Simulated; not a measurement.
**Formation energy of CrB2**

Level of theory: DFT, PBE with spin–orbit coupling, two-component spinors; plane waves to 420 eV with PAW datasets, Γ-centred 14×14×12 mesh, 0.05 eV Gaussian smearing; PAW files: the program's generated set soft_2.

The chain of runs began from a cell as deposited in COD, expanded in volume.

The structure is hexagonal, space group P6/mmm (No. 191). The conventional cell has a = 2.960 Å, b = 2.960 Å, c = 3.030 Å, α = 90.00°, β = 90.00°, γ = 120.00°. Around Cr (site symmetry 6/mmm) lie 12 B at 2.28 Å. Around B (site symmetry -6m2) lie 3 B at 1.71 Å. (Neighbours are counted to 15 % beyond the shortest distance.)

The elements were computed in their standard states with the same datasets, cutoff and functional. The compound's run is ferromagnetic, with site spin moments Cr 1.06; B 0.07 μB. Total energies depend on the potentials used, so only differences within one code and one set of settings carry meaning.

Energy of the relaxed cell (3 atoms, smearing extrapolated to zero): -3690.714 eV. Elements, in eV/atom: Cr -3377.855, B -155.915.

Problem. What is the formation energy?

Solution. [-3690.714 − (1 × -3377.855 + 2 × -155.915)] / 3 = -0.34 eV/atom, or -33 kJ per mole of atoms.

The value is for 0 K, without zero-point energy. A negative value shows stability against the elements alone, not against other compounds or structures.

Site moments are of spin, integrated over Gaussian weights of 0.5 Å, which gives about a tenth less on f atoms than spheres do. No antiparallel order was tried.

The run behind this (3 atoms in its input, 3 SCF iterations) took 13 s of wall time on 4 threads of AMD EPYC 9R45 (Zen 5), with a peak memory of 0.88 GiB. Launch command: `dft run input.yaml --threads 4 --pin off --max-ram 7168MiB --backend cpu --events-out ev --progress --plain --runs-dir out`. The host was shared with other jobs. The program was a development build.
